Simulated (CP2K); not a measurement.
**InCo3N in CP2K: the effect of functional**

Crystal: InCo3N.

```
In Co N
1.0
     3.82710    0.00000    0.00000
     0.00000    3.82710    0.00000
     0.00000    0.00000    3.82710
In Co N
1 3 1
Cartesian
  0.0000 0.0000 0.0000
  0.0000 1.9136 1.9136
  1.9136 0.0000 1.9136
  1.9136 1.9136 0.0000
  1.9136 1.9136 1.9136
```

The cell comes from a database or a generator and needn't be the stable form of this composition.

Alike in all runs:

| Quantity | Value |
| --- | --- |
| Program | CP2K 2026.2 |
| Potentials or basis | POTENTIAL_UZH In GTH-PBE-q13, Co GTH-PBE-q17, N GTH-PBE-q5; DZVP-MOLOPT-PBE-GTH basis |
| Density cutoff | 17007 eV |
| k mesh | 7 × 7 × 7 |
| Occupations | fermi-dirac, width 0.05 eV |
| Spin | collinear spin, ferromagnetic start |
| Starting moments | [0.0, 2.0, 2.0, 2.0, 0.0] μB |

```tsv
functional	pressure (GPa)	moment (μB)
PBE	5.7	2.98
LDA	?	?
PBEsol	-3.3	2.92
WC	-1.8	2.96
OLYP	3.8	3.07
vdW-DF-cx	-1.8	2.85
```

What does the run with functional LDA give?

Pressure -9.4 GPa; moment 2.75 μB.

Caveats: the basis of atomic orbitals isn't converged, which shifts pressures, moduli and gaps; the potentials were made for another functional, which shifts forces and pressure (some runs).

Wall times with 5 atoms in the input: LDA band structure, 4 min; PBE single point, 4.5 min; vdW-DF-cx single point, 4.8 min; WC single point, 6.7 min; OLYP single point, 7.1 min; PBEsol band structure, 7.5 min. They ran on one thread of Arm Neoverse V1. This isn't a like-for-like benchmark. The hosts were shared with other jobs.
